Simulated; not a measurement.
Runs of the program on CdBr2. It takes space group R-3m (No. 166, trigonal). Conventional cell: a = 3.950 Å, b = 3.950 Å, c = 18.670 Å, α = 90.00°, β = 90.00°, γ = 120.00°. Cd (site symmetry -3m) has 6 Br at 2.76 Å as nearest neighbours. Around Br (site symmetry 3m) lie 3 Cd at 2.76 Å.

| level | gap on the mesh (eV) | pressure (GPa) | relaxed volume (Å³/atom) |
| --- | --- | --- | --- |
| PBE+D4 | 2.76 | 0.0 | 29.14 |
| PBE | (b) | 0.0 | 34.67 |
| PBE+D3(BJ) | 2.76 | 0.0 | 29.11 |
| PBE+D3(BJ)-ATM | 2.77 | 0.0 | (a) |

Alike in all rows: task relaxation of cell and atoms; potentials or basis built-in PAW; no spin polarisation; cell relaxed; k mesh 8 × 8 × 8; cutoff (eV) 420; smearing fermi-dirac 0.05 eV.

Fill in the values left out.

(a) 29.35; (b) 2.96.

Caveats: the plane-wave basis is chosen anew once the cell has moved, so the energies of steps on either side of that aren't comparable; the volume moved by over 15 % (some runs).

A k mesh can miss the band edges, and the runs leave out spin-orbit coupling on Br, Cd.

Run times: 4 timed runs behind this (inputs of 3 atoms) needed 19 to 48 s of wall time each, on 2 threads of Arm Neoverse V1. Among them: PBE+D3(BJ) cell relaxation, 19 s; PBE+D4 cell relaxation, 19 s; PBE cell relaxation, 48 s. This isn't a like-for-like benchmark. The hosts were shared with other jobs. The program was a development build.
